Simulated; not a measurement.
Clean, relaxed (100) surface of Al, space group Fm-3m (No. 225) (top face towards +c; atoms held fixed, by place in the list: 1, 2):

```
Al
1.0
     2.83943    0.00000    0.00000
     0.00000    2.83943    0.00000
     0.00000    0.00000   23.02333
Al
4
Direct
  0.50000 0.50000 0.36919
  0.00000 0.00000 0.45640
  0.50000 0.50000 0.54696
  0.00000 0.00000 0.63634
```

Level of theory: DFT PBEsol, scalar-relativistic, plane waves, PAW. Cutoff 420 eV; k points 10×10×1 on the computed 4-atom cell (Γ-centred); Gaussian smearing, width 0.10 eV; no spin polarisation. The cell repeats along c with a dipole correction in the vacuum.

E_ads counts from the clean slab and the free adsorbate (spin-polarised where it has unpaired electrons); negative means bound. Heights count from the highest slab atom after relaxation. Δp counts per cell along +c. With the adsorbate the cell is lengthened along c to keep the vacuum.

An adsorbate (one adsorbate per 8.1 Å²) relaxed from the bridge (Al-Al) at (0.00, 0.50) site binds with -4.65 eV, its anchoring atom 1.31 Å over the highest slab atom; the slab's dipole changes by +0.076 e·Å and the work function by -1.69 eV.

(1) Which adsorbate is it? It is a molecule or fragment of 2 atoms.

Each end is the local minimum or symmetric point that its start leads to. The slab is only 6.0 Å thick, so the energies aren't converged with thickness.

Spin polarisation was left out, and a magnetic state may lie lower.

## Answers

(1) OH. Other answers can fit too; this one was computed.

Wall-clock times, where recorded: PBEsol cell relaxation, 1.8 s on 4 threads; PBEsol relaxation (5 runs, 2 to 6 atoms), 26 s to 4.7 min each on one thread. They ran on AMD EPYC 7R43 (Zen 3) or Arm Neoverse V1 (where recorded). The times give a sense of scale, and aren't a controlled comparison. Some hosts were shared with other jobs. The program was a development build.
